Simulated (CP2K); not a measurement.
The system is NbW.

```
CELL_PARAMETERS angstrom
2.79024 0.00000 0.00000
-0.91508 2.63592 0.00000
0.00000 0.00000 4.59849
ATOMIC_POSITIONS crystal
W 0.50000 0.50000 0.50000
Nb 0.00000 0.00000 0.00000
```

The cell comes from a database or a generator and needn't be the stable form of this composition.

Base run:

```yaml
Program: CP2K 2026.2
Functional: PBE
Dispersion: D4
Potentials_or_basis: POTENTIAL_UZH W GTH-PBE-q14, Nb GTH-PBE-q13; TZVP-MOLOPT-PBE-GTH basis
Density_cutoff: 6123 eV
k_mesh: 10 × 10 × 6
Occupations: fermi-dirac, width 0.05 eV
Spin: no spin polarisation
```

Its results: band gap on the k mesh none (metal or under the smearing width); pressure -4.1 GPa.

Task: After a change of settings the same cell gave: band gap on the k mesh none (metal or under the smearing width); pressure -5.2 GPa. Which change was it?
A. dispersion from D4 to D3(BJ)+ATM
B. dispersion from D4 to D3(BJ)
C. dispersion from D4 to none
D. dispersion from D4 to rVV10

Result: A.

Caveats: the basis of atomic orbitals isn't converged, which shifts pressures, moduli and gaps; pairwise dispersion overbinds metals, which lowers pressure and volume.

Cost: 6 timed runs behind this (inputs of 2 atoms) needed 1.9 to 2.1 min of wall time each (median 1.9 min), on one thread of Arm Neoverse V2. Among them: PBE+D3(BJ) single point, 1.9 min; PBE+D4 single point, 1.9 min; PBE+D3 single point, 1.9 min; PBE single point, 2 min. Each time covers all that its run computed. The hosts were shared with other jobs, which can slow a run.
